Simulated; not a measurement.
TiSb2: projected DOS by orbital

```yaml
crystal:
  lattice:
    - [-3.32640, 3.32640, 2.90355]
    - [3.32640, -3.32640, 2.90355]
    - [3.32640, 3.32640, -2.90355]
  atoms:
    - { symbol: Ti, position: [0.25000, 0.25000, 0.00000] }
    - { symbol: Ti, position: [0.75000, 0.75000, 0.00000] }
    - { symbol: Sb, position: [0.65159, 0.15159, 0.80318] }
    - { symbol: Sb, position: [0.15159, 0.34841, 0.50000] }
    - { symbol: Sb, position: [0.34841, 0.84841, 0.19682] }
    - { symbol: Sb, position: [0.84841, 0.65159, 0.50000] }
```

Atom numbers follow the list: Ti1, Ti2, Sb3, Sb4, Sb5, Sb6.

The cell is a measured one (Crystallography Open Database entry 8100156); the temperature and pressure of the measurement aren't taken into account, and nothing was relaxed.

No spin–orbit coupling, which matters for the heavy atoms here.

These are results of an electronic-structure code, DFT, PBE, all-electron LAPW, scalar-relativistic, not measurements.

Numerical set-up: a Γ-centred 7×7×7 k mesh, Fermi–Dirac smearing of 0.03 eV, basis error target 1 meV/atom, no spin polarisation.

States per eV for one atom of each kind, in 0.4 eV bins named by their centres, from the Fermi level, projected on a minimal set of Löwdin-orthogonalised atomic shells; orbitals are real harmonics on the Cartesian axes, equal curves share a column, and empty bins are left out, as is all above 3.1 eV, near the top of the computed bands.

Ti1 3d:

```
# E all dz2 dxz=dyz dx2-y2 dxy
-11.5 0.01 0.00 0.00 0.00 0.00
-11.1 0.01 0.00 0.00 0.01 0.00
-10.7 0.01 0.00 0.00 0.00 0.00
-10.3 0.02 0.00 0.01 0.01 0.00
-9.9 0.03 0.00 0.01 0.00 0.01
-9.5 0.05 0.00 0.02 0.00 0.02
-9.1 0.07 0.00 0.02 0.01 0.02
-8.7 0.08 0.00 0.02 0.02 0.02
-8.3 0.07 0.00 0.02 0.02 0.01
-7.9 0.04 0.00 0.01 0.01 0.00
-5.5 0.07 0.01 0.01 0.01 0.02
-5.1 0.13 0.02 0.03 0.02 0.03
-4.7 0.14 0.02 0.03 0.04 0.02
-4.3 0.12 0.02 0.03 0.03 0.02
-3.9 0.16 0.03 0.04 0.03 0.02
-3.5 0.20 0.02 0.06 0.03 0.03
-3.1 0.31 0.03 0.10 0.04 0.05
-2.7 0.45 0.05 0.15 0.04 0.06
-2.3 0.64 0.04 0.18 0.09 0.14
-1.9 0.70 0.08 0.15 0.17 0.16
-1.5 0.79 0.13 0.10 0.24 0.21
-1.1 1.14 0.38 0.10 0.33 0.23
-0.7 1.74 0.92 0.11 0.36 0.23
-0.3 0.72 0.32 0.05 0.19 0.11
0.1 0.61 0.25 0.05 0.07 0.19
0.5 1.57 0.40 0.16 0.21 0.63
0.9 1.74 0.26 0.40 0.26 0.41
1.3 2.42 0.30 0.70 0.46 0.25
1.7 2.85 0.24 0.87 0.55 0.32
2.1 2.04 0.21 0.45 0.61 0.33
2.5 1.34 0.21 0.20 0.28 0.45
2.9 1.05 0.29 0.19 0.17 0.22
```

Sb3 5p:

```
# E all pz px=py
-12.3 0.02 0.00 0.01
-11.9 0.04 0.01 0.01
-11.5 0.07 0.02 0.03
-11.1 0.08 0.03 0.03
-10.7 0.04 0.02 0.01
-10.3 0.07 0.03 0.02
-9.9 0.08 0.02 0.03
-9.5 0.10 0.02 0.04
-9.1 0.09 0.01 0.04
-8.7 0.08 0.02 0.03
-8.3 0.05 0.01 0.02
-7.9 0.02 0.00 0.01
-5.9 0.02 0.02 0.00
-5.5 0.32 0.11 0.10
-5.1 0.56 0.15 0.21
-4.7 0.68 0.22 0.23
-4.3 0.48 0.16 0.16
-3.9 0.52 0.17 0.18
-3.5 0.44 0.11 0.17
-3.1 0.62 0.18 0.22
-2.7 0.66 0.20 0.23
-2.3 0.81 0.24 0.28
-1.9 0.71 0.19 0.26
-1.5 0.64 0.23 0.21
-1.1 0.56 0.25 0.15
-0.7 0.47 0.24 0.11
-0.3 0.19 0.12 0.04
0.1 0.15 0.10 0.03
0.5 0.29 0.18 0.05
0.9 0.24 0.13 0.06
1.3 0.23 0.11 0.06
1.7 0.28 0.11 0.09
2.1 0.42 0.17 0.12
2.5 0.46 0.17 0.14
2.9 0.60 0.25 0.18
```

Ti1 4s:

```
# E all
-12.7 0.03
-12.3 0.08
-11.9 0.08
-11.5 0.07
-11.1 0.05
-10.7 0.02
-10.3 0.03
-9.9 0.05
-9.5 0.06
-9.1 0.04
-8.7 0.05
-8.3 0.03
-7.9 0.01
-5.5 0.05
-5.1 0.10
-4.7 0.10
-4.3 0.06
-3.9 0.07
-3.5 0.06
-3.1 0.06
-2.7 0.04
-2.3 0.02
-1.9 0.03
-1.5 0.03
-1.1 0.02
-0.7 0.02
0.1 0.02
0.5 0.08
0.9 0.06
1.3 0.04
1.7 0.04
2.1 0.06
2.5 0.05
2.9 0.07
```

Sb3 5s:

```
# E all
-12.7 0.02
-12.3 0.10
-11.9 0.17
-11.5 0.25
-11.1 0.26
-10.7 0.13
-10.3 0.24
-9.9 0.32
-9.5 0.49
-9.1 0.48
-8.7 0.56
-8.3 0.44
-7.9 0.24
-5.5 0.01
-5.1 0.04
-4.7 0.06
-4.3 0.06
-3.9 0.07
-3.5 0.06
-3.1 0.05
-2.7 0.04
-2.3 0.04
-1.9 0.04
-1.5 0.03
-1.1 0.02
-0.7 0.01
0.1 0.01
0.5 0.04
0.9 0.07
1.3 0.10
1.7 0.12
2.1 0.11
2.5 0.07
2.9 0.05
```

The run behind this (6 atoms in its input) took 26 s on 2 threads of AMD EPYC 9R45 (Zen 5). Command: `dft run input.yaml --threads 2 --pin off --max-ram 6144MiB --backend cpu --events-out ev --progress --plain --runs-dir out`. The host was shared, so the time is rough. The program was a development build.
